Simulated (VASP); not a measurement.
# ZrS₂: relaxed cell and band gap, by functional

ZrS₂, P-3m1 (no. 164), 3 atoms in the cell.

| Functional | Volume (Å³/atom) | Change from the starting volume (fraction) | Gap, path and mesh (eV) |
|---|---|---|---|
| revTPSS | 26.32 | 0.107 | 1.13 |
| MS0 | 24.86 | 0.046 | 1.57 |
| MS2 | 24.28 | 0.022 | 1.37 |
| rSCAN | 23.85 | 0.004 | 1.35 |
| sregTM v1 | 22.97 | -0.033 | 1.01 |

Limits: row 1: without a dispersion term, layers or chains that it would hold together drift apart.

## Input of the first row

INCAR.step1:
```
  PREC = Accurate
  ENCUT = 600
  EDIFF = 1E-5
  ISMEAR = 0
  SIGMA = 0.02
  LREAL = False
  LASPH = True
  GGA_COMPAT = False
  ALGO = Normal
  NELM = 150
  ISIF = 2
  LWAVE = True
  LCHARG = False
  GGA = PE
  KPAR = 4
```

INCAR.step2:
```
  PREC = Accurate
  ENCUT = 600
  EDIFF = 1E-7
  ISMEAR = 0
  SIGMA = 0.02
  LREAL = False
  LASPH = True
  GGA_COMPAT = False
  ALGO = Normal
  NELM = 150
  ISIF = 3
  LWAVE = False
  LCHARG = False
  METAGGA = RTPSS
  LMIXTAU = True
  IBRION = 2
  EDIFFG = -0.005
  NSW = 60
  ISTART = 1
  KPAR = 4
```

INCAR.step3, as INCAR.step2 but for:
```
- NSW = 60
- ISTART = 1
+ NSW = 40
```

INCAR.step4, as INCAR.step3 but for:
```
- ISIF = 3
- IBRION = 2
- EDIFFG = -0.005
- NSW = 40
+ ISIF = 2
+ NBANDS = 19
```

KPOINTS:
```
k-points
0
Gamma
  6 6 4
```

KPOINTS_OPT:
```
path GMKGALHA,LM,KH
8
line-mode
reciprocal
 0.0000000000  0.0000000000  0.0000000000  G
 0.5000000000  0.0000000000  0.0000000000  M

 0.5000000000  0.0000000000  0.0000000000  M
 0.3333333333  0.3333333333  0.0000000000  K

 0.3333333333  0.3333333333  0.0000000000  K
 0.0000000000  0.0000000000  0.0000000000  G

 0.0000000000  0.0000000000  0.0000000000  G
 0.0000000000  0.0000000000  0.5000000000  A

 0.0000000000  0.0000000000  0.5000000000  A
 0.5000000000  0.0000000000  0.5000000000  L

 0.5000000000  0.0000000000  0.5000000000  L
 0.3333333333  0.3333333333  0.5000000000  H

 0.3333333333  0.3333333333  0.5000000000  H
 0.0000000000  0.0000000000  0.5000000000  A

 0.5000000000  0.0000000000  0.5000000000  L
 0.5000000000  0.0000000000  0.0000000000  M

 0.3333333333  0.3333333333  0.0000000000  K
 0.3333333333  0.3333333333  0.5000000000  H
```

POSCAR.step1:
```
ZrS2
1.0
    3.6913825498      0.0000000000      0.0000000000
   -1.8456912749      3.1968310632      0.0000000000
    0.0000000000      0.0000000000      6.0410770100
Zr S
1 2
Direct
    0.0000000000      0.0000000000      0.0000000000
    0.3333333333      0.6666666667      0.2379099700
    0.6666666667      0.3333333333      0.7620900300
```

Commands (each step's output is kept before the next begins):
```
cat potpaw_PBE.64/Zr_sv/POTCAR potpaw_PBE.64/S/POTCAR > POTCAR
cp INCAR.step1 INCAR
cp POSCAR.step1 POSCAR
mpirun -np 4 vasp_std > vasp.out
cp INCAR.step2 INCAR
mpirun -np 4 vasp_std > vasp.out
cp CONTCAR POSCAR
rm WAVECAR CHG
cp INCAR.step3 INCAR
mpirun -np 4 vasp_std > vasp.out
cp CONTCAR POSCAR
rm WAVECAR CHG
cp INCAR.step4 INCAR
mpirun -np 4 vasp_std > vasp.out
```

Changes of the last row against the first:
```
(steps 2 and 3 and 4)
- METAGGA = RTPSS
+ METAGGA = SREGTM1
```

VASP 6.6.1 took 578 s on 4 cores (Intel Xeon 6975P-C (Granite Rapids)), a shared host.
